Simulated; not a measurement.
# How far is PAW off for Ni3Sn?

```
CELL_PARAMETERS angstrom
0.00000 2.93233 2.93233
2.93233 0.00000 2.93233
2.93233 2.93233 0.00000
ATOMIC_POSITIONS crystal
Ni 0.50000 0.50000 0.50000
Ni 0.25000 0.25000 0.25000
Ni 0.75000 0.75000 0.75000
Sn 0.00000 0.00000 0.00000
```

Atom numbers follow the list: Ni1, Ni2, Ni3, Sn4.

Structure from Materials Project entry mp-11523 (possibly hypothetical), not relaxed further.

Spin polarisation is left out, and whether a magnetic state lies lower isn't shown here.

No spin–orbit coupling, which matters for the heavy atoms here.

All numbers are computed: DFT, PBE, PAW with the program's default frozen-core files, scalar-relativistic; DFT, PBE, all-electron PAW with datasets made for the crystal, scalar-relativistic; DFT, PBE, all-electron LAPW, scalar-relativistic.

For PAW: a Γ-centred 10×10×10 k mesh, Fermi–Dirac smearing of 0.03 eV, cutoff 420 eV, no spin polarisation. The crystal-made all-electron datasets (AE datasets) take a cutoff of 320 eV at this cell. LAPW targets a basis error of 1 meV/atom. The runs share mesh, smearing and spin set-up. Plane-wave (PAW) pressures include the program's estimate of the Pulay term.

Stress and pressure are positive in compression.

Levels count from the Fermi level.

```
                      quantity     PAW  AE datasets    LAPW
                pressure (GPa)    6.64         6.59    6.59
highest filled level at L (eV)  -0.388       -0.388  -0.388
  lowest empty level at L (eV)   3.330        3.329   3.329
highest filled level at K (eV)  -0.242       -0.242  -0.242
  lowest empty level at K (eV)   0.094        0.093   0.094
highest filled level at W (eV)  -0.303       -0.303  -0.303
  lowest empty level at W (eV)   5.915        5.908   5.908
```

Cost: 3 timed runs behind this (inputs of 4 atoms) took 37 to 82 s of wall time each, on one thread (processor not recorded). The program was a development build.
